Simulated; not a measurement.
The system is CaGa2.

```
Ga Ca
1.0
     4.23886    0.00000    0.00000
    -2.11943    3.67096    0.00000
     0.00000    0.00000    4.41641
Ga Ca
2 1
Direct
  0.66667 0.33333 0.50000
  0.33333 0.66667 0.50000
  0.00000 0.00000 0.00000
```

The cell comes from a database or a generator and needn't be the stable form of this composition.

```yaml
Program: an electronic-structure code
Task: relaxation of cell and atoms
Functional: BLYP
Potentials_or_basis: built-in PAW
Cutoff: "420 eV (not typed: the program's choice for these potentials)"
k_mesh: 7 × 7 × 6
Occupations: fermi-dirac, width 0.05 eV
Spin: no spin polarisation
```

At the start: volume 22.91 Å³/atom.

Task: Where does the relaxation end?

Result: It ends after 5 steps and the volume is 24.66 Å³/atom (+7.7 %); space group P6/mmm (No. 191, to 0.05 Å).

The path:
| step | energy change (eV) | largest force (eV/Å) | volume (Å³) |
| --- | --- | --- | --- |
| 1 | 0.0000 | 0.0000 | 68.72 |
| 2 | -0.0488 | 0.0000 | 72.67 |
| 3 | -0.0519 | 0.0000 | 73.85 |
| 4 | -0.0520 | 0.0000 | 73.99 |
| 5 | -0.0527 | 0.0000 | 73.99 |

Final structure:
```
Ga Ca
1.0
     4.32835    0.00000    0.00000
    -2.16418    3.74847    0.00000
     0.00000    0.00000    4.56040
Ga Ca
2 1
Direct
  0.66667 0.33333 0.50000
  0.33333 0.66667 0.50000
  0.00000 0.00000 0.00000
```

Caveat: the plane-wave basis is chosen anew once the cell has moved, so the energies of steps on either side of that aren't comparable; the PAW data sets come from PBE, with cores solved anew for the run's functional, which leaves a small shift of forces and pressure.

Run time: the BLYP cell relaxation behind this (3 atoms in its input) took 5.2 s on 2 threads of Intel Xeon Platinum 8488C (Sapphire Rapids), with a peak memory of 0.44 GiB. The command was `dft run input.yaml --threads 2 --pin off --max-ram 5632MiB --backend cpu --events-out ev --progress --plain --runs-dir out`. The host was shared with other jobs. The program was a development build.
